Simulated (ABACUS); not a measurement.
# TaRu (P4/mmm) in ABACUS: equation of state

How stiff is TaRu in PBE, and what volume does it want? The cell is scaled to several volumes.

Everything below comes from runs of ABACUS 3.10.1. Logs are shortened: lines on timing, memory, paths and dates and some standing lists are left out, and cuts for length are marked.

### Step 1. The crystal as given

Symmetry: P4/mmm, No. 123, tetragonal system. Conventional cell: a = 3.053 Å, b = 3.053 Å, c = 3.389 Å, α = 90.00°, β = 90.00°, γ = 90.00°. Ta (site symmetry 4/mmm) has 8 Ru at 2.74 Å and 4 Ta at 3.05 Å as nearest neighbours. Ru (site symmetry 4/mmm) has 8 Ta at 2.74 Å and 4 Ru at 3.05 Å as nearest neighbours.

### Step 2. Equation of state, PBE, 14.85 Å³/atom (volume scaled by 0.94)

INPUT reads:

```
INPUT_PARAMETERS
suffix              TaRu
calculation         scf
basis_type          pw
pseudo_dir          ./
symmetry            1
dft_functional      pbe
ecutwfc             84
pseudo_rcut         10
nspin               1
nbands              19
ks_solver           dav
smearing_method     fd
smearing_sigma      0.00367493
scf_thr             1e-08
scf_nmax            100
mixing_type         broyden
mixing_beta         0.7
cal_force           1
cal_stress          1
kpar                4
```

STRU reads:

```
ATOMIC_SPECIES
Ta 180.9479 Ta.upf
Ru 101.0700 Ru.upf

LATTICE_CONSTANT
1.8897261246

LATTICE_VECTORS
2.9906763899 0.0000000000 0.0000000000
0.0000000000 2.9906763899 0.0000000000
0.0000000000 0.0000000000 3.3198173224

ATOMIC_POSITIONS
Direct

Ta
0.0
1
0.5000000000 0.5000000000 0.5000000000 1 1 1

Ru
0.0
1
0.0000000000 0.0000000000 0.0000000000 1 1 1
```

KPT reads:

```
K_POINTS
0
Gamma
9 9 8 0 0 0
```

Potentials or basis: PseudoDojo NC SR 0.4.1 PBE standard, plane waves.

Run with:

```console
$ OMP_NUM_THREADS=1 mpirun -np 4 abacus > log
```

running log:

```text
ABACUS v3.10.1

               Atomic-orbital Based Ab-initio Computation at UStc

 ------------------------------------------------------------------------------------

 READING GENERAL INFORMATION
                           global_out_dir = OUT.TaRu/
                           global_in_card = INPUT
                               pseudo_dir = ./
                              orbital_dir =
                                    DSIZE = 4
                                    GSIZE = 1

 READING UNITCELL INFORMATION
                                    ntype = 2
                  lattice constant (Bohr) = 1.88973
              lattice constant (Angstrom) = 1

 READING ATOM TYPE 1
                               atom label = Ta
                      L=0, number of zeta = 1
                      L=1, number of zeta = 1
                      L=2, number of zeta = 1
             number of atom for this type = 1

 READING ATOM TYPE 2
                               atom label = Ru
                      L=0, number of zeta = 1
                      L=1, number of zeta = 1
                      L=2, number of zeta = 1
             number of atom for this type = 1

                        TOTAL ATOM NUMBER = 2
DIRECT COORDINATES
    atom                   x                   y                   z     mag                  vx                  vy                  vz
taud_Ta1            0.5000000000        0.5000000000        0.5000000000  0.0000        0.0000000000        0.0000000000        0.0000000000
taud_Ru1            0.0000000000        0.0000000000        0.0000000000  0.0000        0.0000000000        0.0000000000        0.0000000000

                          Volume (Bohr^3) = 200.378
                             Volume (A^3) = 29.6929

 Lattice vectors: (Cartesian coordinate: in unit of a_0)
             +2.99068                  +0                  +0
                   +0            +2.99068                  +0
                   +0                  +0            +3.31982
 Reciprocal vectors: (Cartesian coordinate: in unit of 2 pi/a_0)
            +0.334373                  -0                  +0
                   -0           +0.334373                  -0
                   +0                  -0           +0.301221
 The esolver type has been set to : ksdft_pw

                PAO radial cut off (Bohr) = 10

 Read in pseudopotential file is Ta.upf
                     pseudopotential type = NC
          exchange-correlation functional = PBE
                 nonlocal core correction = 1
                        valence electrons = 13
                                     lmax = 3
                           number of zeta = 4
                     number of projectors = 8
                           L of projector = 0
                           L of projector = 0
                           L of projector = 1
                           L of projector = 1
                           L of projector = 2
                           L of projector = 2
                           L of projector = 3
                           L of projector = 3
                PAO radial cut off (Bohr) = 10

 Read in pseudopotential file is Ru.upf
                     pseudopotential type = NC
          exchange-correlation functional = PBE
                 nonlocal core correction = 1
                        valence electrons = 16
                                     lmax = 2
                           number of zeta = 4
[... 5 lines left out ...]
                           L of projector = 2
                           L of projector = 2
     initial pseudo atomic orbital number = 20

 SETUP THE ELECTRONS NUMBER
            electron number of element Ta = 13
      total electron number of element Ta = 13
            electron number of element Ru = 16
      total electron number of element Ru = 16
            AUTOSET number of electrons:  = 29
                           occupied bands = 15
                                   NBANDS = 19
                                   NLOCAL = 18

%%%%%%%%%%%%%%%%%%%%%%%%%%%%%%%%%%%%%%%%%%%%%%%%%%%%%%%%%%%%%%%%%%%%%%%%%%%%%%%%%%%%%%%%%%%%%%%%%%%%%%%%%%
 Warning: the number of valence electrons in pseudopotential > 5 for Ta: [Xe] 4f14 5d3 6s2
 Warning: the number of valence electrons in pseudopotential > 8 for Ru: [Kr] 4d7 5s1
 Pseudopotentials with additional electrons can yield (more) accurate outcomes, but may be less efficient.
 If you're confident that your chosen pseudopotential is appropriate, you can safely ignore this warning.
%%%%%%%%%%%%%%%%%%%%%%%%%%%%%%%%%%%%%%%%%%%%%%%%%%%%%%%%%%%%%%%%%%%%%%%%%%%%%%%%%%%%%%%%%%%%%%%%%%%%%%%%%%

 SETUP THE PLANE WAVE BASIS
 energy cutoff for charge/potential (unit:Ry) = 336
            fft grid for charge/potential = [ 36, 36, 40 ]
                        fft grid division = [ 1, 1, 1 ]
        big fft grid for charge/potential = [ 36, 36, 40 ]
                                     nbxx = 51840
                                     nrxx = 51840

 SETUP PLANE WAVES FOR CHARGE/POTENTIAL
                    number of plane waves = 20833
                         number of sticks = 853

 PARALLEL PW FOR CHARGE/POTENTIAL
     PROC   COLUMNS(POT)             PW
        1            853          20833
 --------------- sum -------------------
        1            853          20833
                            number of |g| = 1366
                                  max |g| = 30.3847
                                  min |g| = 0

----------- Double Check Mixing Parameters Begin ------------
mixing_type: broyden
mixing_beta: 0.7
mixing_gg0: 1
mixing_gg0_min: 0.1
mixing_ndim: 8
----------- Double Check Mixing Parameters End ------------

 LATTICE VECTORS: (CARTESIAN COORDINATE: IN UNIT OF A0)
             +2.99068                  +0                  +0
                   +0            +2.99068                  +0
                   +0                  +0            +3.31982
                       right hand lattice = 1
                                   NORM_A = 2.99068
                                   NORM_B = 2.99068
                                   NORM_C = 3.31982
                           ALPHA (DEGREE) = 90
                           BETA  (DEGREE) = 90
                           GAMMA (DEGREE) = 90

 The lattice vectors have been changed (STRU_SIMPLE.cif)

(for optimal symmetric configuration:)
                             BRAVAIS TYPE = 5
                     BRAVAIS LATTICE NAME = 05. Tetrogonal P (simple)
                                    ibrav = 5
                                    IBRAV = 5
                                  BRAVAIS = SIMPLE TETROGONAL CELL
                       LATTICE CONSTANT A = 2.99068
                                C/A RATIO = 1.11006
Original cell was already a primitive cell.
                        ROTATION MATRICES = 16
              PURE POINT GROUP OPERATIONS = 16
                   SPACE GROUP OPERATIONS = 16
                              POINT GROUP = D_4h
               POINT GROUP IN SPACE GROUP = D_4h

 SETUP K-POINTS
                                    nspin = 1
                   Input type of k points = Monkhorst-Pack(Gamma)
                                   nkstot = 648
                       right hand lattice = 1
(for reciprocal lattice: )
                             BRAVAIS TYPE = 5
                     BRAVAIS LATTICE NAME = 05. Tetrogonal P (simple)
                                    ibrav = 5
                       right hand lattice = 1
(for k-lattice: )
                             BRAVAIS TYPE = 5
                     BRAVAIS LATTICE NAME = 05. Tetrogonal P (simple)
                                    ibrav = 5
                       right hand lattice = 1
                        ROTATION MATRICES = 16
                               nkstot_ibz = 75
K-POINTS REDUCTION ACCORDING TO SYMMETRY
     IBZ    DIRECT_X    DIRECT_Y    DIRECT_Z  WEIGHT  ibz2bz
       1  0.00000000  0.00000000  0.00000000  0.0015       0
       2  0.11111111  0.00000000  0.00000000  0.0062       1
       3  0.22222222  0.00000000  0.00000000  0.0062       2
       4  0.33333333  0.00000000  0.00000000  0.0062       3
       5  0.44444444  0.00000000  0.00000000  0.0062       4
       6  0.11111111  0.11111111  0.00000000  0.0062      10
[... 22 lines left out ...]
      29  0.44444444  0.33333333  0.12500000  0.0247     112
      30  0.44444444  0.44444444  0.12500000  0.0123     121
[... 45 further k points ...]

                               nkstot now = 75
[... K-POINTS DIRECT COORDINATES: 75 rows ...]

           k-point number in this process = 19
       minimum distributed K point number = 18
[... stars of the k points ...]

[... K-POINTS CARTESIAN COORDINATES: 19 rows ...]

[... K-POINTS DIRECT COORDINATES: 19 rows ...]

 SETUP PLANE WAVES FOR WAVE FUNCTIONS
     energy cutoff for wavefunc (unit:Ry) = 84
              fft grid for wave functions = [ 36, 36, 40 ]
                    number of plane waves = 3235
                         number of sticks = 241

 PARALLEL PW FOR WAVE FUNCTIONS
     PROC   COLUMNS(POT)             PW
        1            241           3235
 --------------- sum -------------------
        1            241           3235

 SETUP NONLOCAL PSEUDOPOTENTIALS IN PLANE WAVE BASIS
 Ta non-local projectors:
 projector 1 L=0
 projector 2 L=0
 projector 3 L=1
 projector 4 L=1
 projector 5 L=2
 projector 6 L=2
 projector 7 L=3
 projector 8 L=3
 Ru non-local projectors:
 projector 1 L=0
 projector 2 L=0
 projector 3 L=1
 projector 4 L=1
 projector 5 L=2
 projector 6 L=2
      TOTAL NUMBER OF NONLOCAL PROJECTORS = 50

 Init Non-Local PseudoPotential table :
 Init Non-Local-Pseudopotential done.

                                     npwx = 2619

 Make real space PAO into reciprocal space.
       max mesh points in Pseudopotential = 1001
     dq(describe PAO in reciprocal space) = 0.01
                                    max q = 1104

 number of pseudo atomic orbitals for Ta is 4
WARNING: norm of atomic wavefunction # 3 of atomic type Ta is 0.999937, renormalized
WARNING: norm of atomic wavefunction # 4 of atomic type Ta is 0.999865, renormalized

 number of pseudo atomic orbitals for Ru is 4
WARNING: norm of atomic wavefunction # 3 of atomic type Ru is 0.999995, renormalized
WARNING: norm of atomic wavefunction # 4 of atomic type Ru is 0.999648, renormalized

 -------------------------------------------
 SELF-CONSISTENT
 -------------------------------------------
                                 init_chg = atomic

 PW ALGORITHM --------------- ION=   1  ELEC=   1--------------------------------

 Density error is 0.336956672274
                          Error Threshold = 0.01
----------------------------------------------------------
     Energy           Rydberg                 eV
----------------------------------------------------------
 E_KohnSham     -332.2384548765      -4520.3360810366
 E_Harris       -337.9289561226      -4597.7593224596
 E_Fermi        1.7437568313         23.7250288326
----------------------------------------------------------
[... 75 lines left out ...]
 Density error is 5.19311514296e-10
                          Error Threshold = 6.04815226772e-11
----------------------------------------------------------
     Energy           Rydberg                 eV
----------------------------------------------------------
 E_KohnSham     -332.4049534770      -4522.6014107126
 E_KS(sigma->0) -332.4041916403      -4522.5910453923
 E_Harris       -332.4047801856      -4522.5990529619
 E_band         -9.5111791413        -129.4062310205
 E_one_elec     -50.0375864911       -680.7962904461
 E_Hartree      44.6009246098        606.8267107616
 E_xc           -63.9319674827       -869.8390421156
 E_Ewald        -263.0348004396      -3578.7720582720
 E_entropy(-TS) -0.0015236734        -0.0207306405
 E_descf        0.0000000000         0.0000000000
 E_exx          0.0000000000         0.0000000000
 E_Fermi        1.6943723526         23.0531185285
----------------------------------------------------------

 charge density convergence is achieved
 final etot is -4522.6014107 eV
 EFERMI = 23.053118529 eV

 STATE ENERGY(eV) AND OCCUPATIONS    NSPIN == 1
 1/19 kpoint (Cartesian) = 0.0000 0.0000 0.0000 (2583 pws)
       1       -50.0535     0.00308642
       2       -45.2944     0.00308642
       3       -20.0953     0.00308642
       4       -20.0079     0.00308642
       5       -20.0079     0.00308642
       6       -11.7230     0.00308642
[... 11 lines left out ...]
      18        27.8296    1.00435e-44
      19        27.8296    1.00435e-44
[... 88 lines left out ...]
       3       -20.0862      0.0123457
       4       -20.0310      0.0123457
       5       -20.0235      0.0123457
       6       -11.7227      0.0123457
[... 11 lines left out ...]
      18        26.1104    3.43853e-29
      19        27.7964    7.79752e-44

[... levels at 13 further k points ...]

------------------------------------------------------------------------------------------
 TOTAL-FORCE (eV/Angstrom)
------------------------------------------------------------------------------------------
                       Ta1         0.0000000000         0.0000000000         0.0000000000
                       Ru1         0.0000000000         0.0000000000         0.0000000000
------------------------------------------------------------------------------------------

----------------------------------------------------------------
 TOTAL-STRESS (KBAR)
----------------------------------------------------------------
       221.3774532809         0.0000000000         0.0000000000
         0.0000000000       221.3774532809        -0.0000000000
         0.0000000000        -0.0000000000       226.4137436090
----------------------------------------------------------------
 TOTAL-PRESSURE: 223.056217 KBAR

 --------------------------------------------
 !FINAL_ETOT_IS -4522.6014107125520241 eV
 --------------------------------------------
```

Run time: 9.3 s. Hardware: 4 MPI ranks of Intel Xeon 6975P-C (Granite Rapids), shared host; peak memory 0.36 GiB.

What came out:

| Quantity | Value |
| --- | --- |
| Free energy | -4522.6014 eV |
| Pressure | 22.3 GPa |
| Band gap on the k mesh | none (metal or under the smearing width) |

### Step 3. Equation of state, PBE, 15.16 Å³/atom (volume scaled by 0.96)

INPUT is that of step 2.

Changes to STRU since step 2:

```diff
@@ -8,5 +8,5 @@
 LATTICE_VECTORS
-2.9906763899 0.0000000000 0.0000000000
-0.0000000000 2.9906763899 0.0000000000
-0.0000000000 0.0000000000 3.3198173224
+3.0117381852 0.0000000000 0.0000000000
+0.0000000000 3.0117381852 0.0000000000
+0.0000000000 0.0000000000 3.3431970880
```

KPT is that of step 2.

Potentials or basis: PseudoDojo NC SR 0.4.1 PBE standard, plane waves.

Run with:

```console
$ OMP_NUM_THREADS=1 mpirun -np 4 abacus > log
```

Run time: 9.8 s. Hardware: 4 MPI ranks of Intel Xeon 6975P-C (Granite Rapids), shared host; peak memory 0.4 GiB.

Results (log left out):

| Property | Result |
| --- | --- |
| Free energy | -4522.6755 eV |
| Pressure | 15.4 GPa |
| Band gap on the k mesh | none (metal or under the smearing width) |

### Step 4. Equation of state, PBE, 15.48 Å³/atom (volume scaled by 0.98)

INPUT is that of step 3.

Changes to STRU since step 3:

```diff
@@ -8,5 +8,5 @@
 LATTICE_VECTORS
-3.0117381852 0.0000000000 0.0000000000
-0.0000000000 3.0117381852 0.0000000000
-0.0000000000 0.0000000000 3.3431970880
+3.0325094497 0.0000000000 0.0000000000
+0.0000000000 3.0325094497 0.0000000000
+0.0000000000 0.0000000000 3.3662543482
```

KPT is that of step 3.

Run with:

```console
$ OMP_NUM_THREADS=1 mpirun -np 4 abacus > log
```

Wall time 9.6 s (4 MPI ranks of Intel Xeon 6975P-C (Granite Rapids), shared host); peak memory 0.4 GiB.

It converged, with:

```
Free energy            : -4522.7236 eV
Pressure               : 9.1 GPa
Band gap on the k mesh : none (metal or under the smearing width)
```

### Step 5. Equation of state, PBE, 15.79 Å³/atom

INPUT is that of step 4.

Changes to STRU since step 4:

```diff
@@ -8,5 +8,5 @@
 LATTICE_VECTORS
-3.0325094497 0.0000000000 0.0000000000
-0.0000000000 3.0325094497 0.0000000000
-0.0000000000 0.0000000000 3.3662543482
+3.0530000000 0.0000000000 0.0000000000
+0.0000000000 3.0530000000 0.0000000000
+0.0000000000 0.0000000000 3.3890000000
```

KPT is that of step 4.

Run with:

```console
$ OMP_NUM_THREADS=1 mpirun -np 4 abacus > log
```

Run time: 9.9 s. Hardware: 4 MPI ranks of Intel Xeon 6975P-C (Granite Rapids), shared host; peak memory 0.4 GiB.

Results (log left out):

| Quantity | Value |
| --- | --- |
| Free energy | -4522.7482 eV |
| Pressure | 3.4 GPa |
| Band gap on the k mesh | none (metal or under the smearing width) |

### Step 6. Equation of state, PBE, 16.11 Å³/atom (volume scaled by 1.02)

INPUT is that of step 5.

Changes to STRU since step 5:

```diff
@@ -8,5 +8,5 @@
 LATTICE_VECTORS
-3.0530000000 0.0000000000 0.0000000000
-0.0000000000 3.0530000000 0.0000000000
-0.0000000000 0.0000000000 3.3890000000
+3.0732191323 0.0000000000 0.0000000000
+0.0000000000 3.0732191323 0.0000000000
+0.0000000000 0.0000000000 3.4114443627
```

KPT is that of step 5.

Potentials or basis: PseudoDojo NC SR 0.4.1 PBE standard, plane waves.

Run with:

```console
$ OMP_NUM_THREADS=1 mpirun -np 4 abacus > log
```

Wall time 11 s (4 MPI ranks of Intel Xeon 6975P-C (Granite Rapids), shared host); peak memory 0.4 GiB.

Results (log left out):

| Quantity | Value |
| --- | --- |
| Free energy | -4522.7518 eV |
| Pressure | -1.6 GPa |
| Band gap on the k mesh | none (metal or under the smearing width) |

### Step 7. Equation of state, PBE, 16.43 Å³/atom (volume scaled by 1.04)

INPUT is that of step 6.

Changes to STRU since step 6:

```diff
@@ -8,5 +8,5 @@
 LATTICE_VECTORS
-3.0732191323 0.0000000000 0.0000000000
-0.0000000000 3.0732191323 0.0000000000
-0.0000000000 0.0000000000 3.4114443627
+3.0931756599 0.0000000000 0.0000000000
+0.0000000000 3.0931756599 0.0000000000
+0.0000000000 0.0000000000 3.4335972195
```

KPT is that of step 6.

Run with:

```console
$ OMP_NUM_THREADS=1 mpirun -np 4 abacus > log
```

It took 11 s on 4 MPI ranks of Intel Xeon 6975P-C (Granite Rapids), shared host; peak memory 0.4 GiB.

Results (log left out):

* Free energy: -4522.7363 eV
* Pressure: -6.2 GPa
* Band gap on the k mesh: none (metal or under the smearing width)

(Continued in part 2 of 2.)
